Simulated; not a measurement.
# LiPb: strain energy, fitted

LiPb, Pm-3m, a = 3.575 Å. The structure is a COD entry; whether it is the stable form wasn't checked. The program: PBE, PAW, 420 eV, Γ-centred 9×9×6 mesh on 6 atoms, Gaussian smearing 0.10 eV; no spin polarisation. Series: biaxial strain in the a-b plane, c and atoms relaxed; x is the strain in per cent. The axes a, b, c are those of the computed cell (5.055, 5.055, 6.194 Å), along [1 0 1], [-1 1 0], [-1 -1 1] of the cell named above. y is the free energy over the unstrained cell, V0 = 22.847 Å³/atom.

```tsv
x (%)	y (meV/atom)
-3.0	?
-2.0	3.45
-1.0	1.01
0.0	0.00
1.0	0.50
2.0	2.88
3.0	6.90
```

Task: Fit y = c2 x² + c3 x³ to the other rows, turn c2 into a modulus, and predict the missing energy.

Result: Least squares on the rows shown. y = 0.8142 x² − 0.01934 x³. In eV per unit strain² c2 is 8.142; M is the biaxial modulus (E = M V0 ε²): 8.142 × 160.2 / (22.847) = 57 GPa. With a term in x⁴ added, the coefficient of x² becomes 0.7214, 11 % less, which shows how far this figure hangs on the form. At x = -3.0 the fit asked for gives 7.85 meV/atom. The run gave 7.35 meV/atom, so the fit is 0.50 meV/atom too high, 6.8 % of the span of the series, against an rms of 0.19 meV/atom on the fitted rows. The row lies outside the fitted range. With a term in x⁴ added, a fit to the same known rows predicts 8.98 meV/atom, further off still.

Spin–orbit coupling is left out, which can shift energies with elements as heavy as these.

Wall-clock times with 6 atoms in the input, where recorded: PBE single point, 13 s; PBE cell relaxation (6 runs), 42 to 44 s each. They ran on one thread (processor not recorded). This isn't a like-for-like benchmark. The program was a development build.
